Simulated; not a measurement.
Crystal: TiS3.

```
Ti S
1.0
     4.94760    0.00000    0.00000
     0.00000    3.37870    0.00000
    -1.15954    0.00000    8.67071
Ti S
2 6
Direct
  0.71280 0.75000 0.84900
  0.28720 0.25000 0.15100
  0.11170 0.75000 0.32700
  0.88830 0.25000 0.67300
  0.23990 0.75000 0.94860
  0.76010 0.25000 0.05140
  0.53860 0.75000 0.32360
  0.46140 0.25000 0.67640
```

* Program: an electronic-structure code
* Task: relaxation of cell and atoms
* Functional: revPBE
* Dispersion: D3(BJ)
* Potentials or basis: built-in PAW
* Cutoff: 420 eV (not typed: the program's choice for these potentials)
* k mesh: 6 × 8 × 3
* Occupations: fermi-dirac, width 0.05 eV
* Spin: no spin polarisation

At the start: volume 18.12 Å³/atom.

Problem. How do energy, volume and symmetry change on relaxing?

Solution. It ends after 7 steps and the volume is 17.09 Å³/atom (-5.7 %); space group P2_1/m (No. 11, to 0.05 Å).

The path:
| step | energy change (eV) | largest force (eV/Å) | volume (Å³) |
| --- | --- | --- | --- |
| 1 | 0.0000 | 1.0111 | 144.94 |
| 2 | -0.0236 | 0.7301 | 133.11 |
| 3 | -0.1079 | 0.3795 | 135.84 |
| 4 | -0.1427 | 0.1718 | 137.12 |
| 5 | -0.1462 | 0.0197 | 136.67 |
| 6 | -0.1463 | 0.0022 | 136.68 |
| 7 | -0.1456 | 0.0021 | 136.68 |

Final structure:
```
CELL_PARAMETERS angstrom
4.84770 0.00000 0.00948
0.00000 3.34936 0.00000
-1.11951 0.00000 8.41598
ATOMIC_POSITIONS crystal
Ti 0.71442 0.75000 0.84163
Ti 0.28558 0.25000 0.15837
S 0.12216 0.75000 0.33992
S 0.87784 0.25000 0.66008
S 0.23696 0.75000 0.94662
S 0.76304 0.25000 0.05338
S 0.54341 0.75000 0.32940
S 0.45659 0.25000 0.67060
```

Caveat: the plane-wave basis is chosen anew once the cell has moved, so the energies of steps on either side of that aren't comparable; the PAW data sets come from PBE, with cores solved anew for the run's functional, which leaves a small shift of forces and pressure.

The revPBE+D3(BJ) cell relaxation behind this (8 atoms in its input) needed 16 s (wall time) on 4 threads of Intel Xeon Platinum 8559C (Emerald Rapids), with a peak memory of 0.65 GiB. The command was `dft run input.yaml --threads 4 --pin off --max-ram 11264MiB --backend cpu --events-out ev --progress --plain --runs-dir out`. The host was shared with other jobs. The program was a development build.
